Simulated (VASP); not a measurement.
The system is Sr3SnO.

```
Sn Sr O
1.0
     5.12000    0.00000    0.00000
     0.00000    5.12000    0.00000
     0.00000    0.00000    5.12000
Sn Sr O
1 3 1
Direct
  0.00000 0.00000 0.00000
  0.50000 0.50000 0.00000
  0.50000 0.00000 0.50000
  0.00000 0.50000 0.50000
  0.50000 0.50000 0.50000
```

Base run:

| Quantity | Value |
| --- | --- |
| Program | VASP 6.6.1 |
| Functional | LAK |
| Potentials or basis | VASP PAW PBE potentials, release 64 (Sn_d, Sr_sv, O) |
| Cutoff | 520 eV |
| k mesh | 5 × 5 × 5 |
| Occupations | fermi-dirac, width 0.05 eV |
| Spin | no spin polarisation |

Its results: pressure 2.5 GPa.

Problem. The run is repeated on the same cell with these changes: functional from LAK to PBE; occupations from fermi-dirac, width 0.05 eV to gaussian, width 0.012 eV. What comes out?

Solution. Pressure 1.6 GPa.

Caveats: the PAW data sets were made with another functional, which shifts forces and pressure a little (some runs).

Wall-clock times with 5 atoms in the input: PBE single point, 38 s; LAK band structure, 13 min. They ran on one MPI rank of Intel Xeon Platinum 8259CL (Skylake/Cascade Lake). The times give a sense of scale, and aren't a controlled comparison. The hosts were shared with other jobs.
